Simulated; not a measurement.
A 12-atom cell of BaIBr (Pnma) from a materials database was relaxed with 4 functionals, cell and atoms free, the symmetry of the start kept (meshes: PBE 4×4×2, r2SCAN 4×4×2, PBEsol 4×4×2, LDA 4×4×2). (Simulation; spin polarisation is off.)

The PBEsol result:
```xyz
12
Lattice="8.5979 0.0000 0.0000 0.0000 5.0083 0.0000 0.0000 0.0000 9.9538" Properties=species:S:1:pos:R:3 pbc="T T T"
Ba    6.2747    1.2521    3.7317
Ba    2.3231    3.7562    6.2221
Ba    6.6220    3.7562    8.7086
Ba    1.9758    1.2521    1.2452
I     4.0527    1.2521    8.2705
I     4.5451    3.7562    1.6833
I     0.2462    3.7562    3.2936
I     8.3517    1.2521    6.6602
Br    7.3615    1.2521    0.6593
Br    1.2363    3.7562    9.2945
Br    5.5353    3.7562    5.6363
Br    3.0626    1.2521    4.3176
```

The symmetry is Pnma (No. 62, orthorhombic); a = 8.598 Å, b = 5.008 Å, c = 9.954 Å in the conventional setting, 35.72 Å³ an atom. Ba has 4 Br at 3.23–3.27 Å and 5 I at 3.59–3.67 Å; I has 5 Ba at 3.59–3.67 Å; Br has 4 Ba at 3.23–3.27 Å.

Question: Order the functionals by the relaxed volume, smallest first.
A. PBEsol
B. LDA
C. PBE
D. r2SCAN

Answer: B (34.20 Å³/atom), A (35.72 Å³/atom), D (37.95 Å³/atom), C (38.45 Å³/atom).

Question: What lattice does LDA give?

Answer: a = 8.465 Å, b = 4.933 Å, c = 9.828 Å; the volume differs by -4.2 % from PBEsol's. Ba is surrounded by 4 Br at 3.19–3.22 Å and 5 I at 3.55–3.61 Å; I is surrounded by 5 Ba at 3.55–3.61 Å; Br is surrounded by 4 Ba at 3.19–3.22 Å.

Question: How does the cell change with PBE?

Answer: a = 8.828 Å, b = 5.132 Å, c = 10.183 Å; the volume differs by +7.6 % from PBEsol's. Around Ba lie 4 Br at 3.30–3.35 Å and 5 I at 3.67–3.77 Å; around I lie 5 Ba at 3.67–3.77 Å; around Br lie 4 Ba at 3.30–3.35 Å.

Question: Held at the r2SCAN cell, what mean stress do LDA and PBE find, and does its sign point to their own minimum?

Answer: Yes. LDA -2.77 GPa, and its relaxed volume is -9.9 % from r2SCAN's; PBE +0.32 GPa, and its relaxed volume is +1.3 % from r2SCAN's. Compression counts positive, so a positive stress asks for a larger cell.

Wall times with 12 atoms in the input: LDA single point, 38 s; PBE relaxation, 43 s; PBE band structure, 56 s; LDA relaxation, 64 s; PBEsol relaxation, 65 s; r2SCAN relaxation, 1.8 min. They ran on 4 threads of Intel Xeon Platinum 8259CL (Skylake/Cascade Lake). Launch command: `dft run input.yaml --threads 4 --pin off --max-ram 7372MiB --backend cpu --events-out ev --progress --plain --runs-dir out`. This isn't a like-for-like benchmark. The hosts were shared, and the program was a development build.
